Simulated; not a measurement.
# MgTe: convergence with xc grid

Input of the first run (xc grid 1); the others differ in this setting and in those tied to it:

File input.yaml:

```yaml
crystal:
  lattice:
    - [0.0, 3.2319988239, 3.2319988239]
    - [3.2319988239, 0.0, 3.2319988239]
    - [3.2319988239, 3.2319988239, 0.0]
  atoms:
    - { symbol: Te, position: [0.253091, 0.249434, 0.247125] }
    - { symbol: Mg, position: [-0.004672, 0.006024, 0.001228] }
kpoints:
  mp_grid: { grid: [4, 4, 4] }
scf:
  occupations: { method: fermi_dirac, width: 0.05 }
hamiltonian:
  xc: lda
  pseudopotentials: { kind: all_electron, lapw: { basis_error: 0.001 } }
output:
  forces: true
  stress: true
  eigenvalues: true
basis:
  xc_grid: 1
```

Potentials or basis: all-electron LAPW, scalar-relativistic.

The run is started by

```sh
$ dft run input.yaml --threads 1 --pin off --max-ram 3072MiB --backend cpu --events-out ev --progress --plain --runs-dir out
```

The cell isn't the ideal one: atoms moved at random, drawn with an rms of 0.02 Å.

The cell comes from a database or a generator and needn't be the stable form of this composition.

Hardware: 1 thread of Intel(R) Xeon(R) Processor @ 2.50GHz (Skylake/Cascade Lake) (shared host).

| xc grid | energy less the tightest run, at zero smearing (meV/atom) | SCF cycles | CPU time (s) | peak memory (GiB) |
| --- | --- | --- | --- | --- |
| 1 | 0.00 | 7 | 21 | 0.3 |
| 2 | 0.00 | 7 | 23 | 0.3 |
| 3 | 0.00 | 7 | 24 | 0.3 |
| 4 | 0.00 | 7 | 26 | 0.3 |

Against the tightest run, the energy stays within 1 meV/atom from 1 on. The tightest run that finished is the yardstick and may itself not be fully converged.

Caveat, for the tightest run too: the k mesh is coarse (spacing up to 0.42 Å⁻¹), so the values aren't converged; spin-orbit coupling is left out, which moves the levels of the heavy elements.
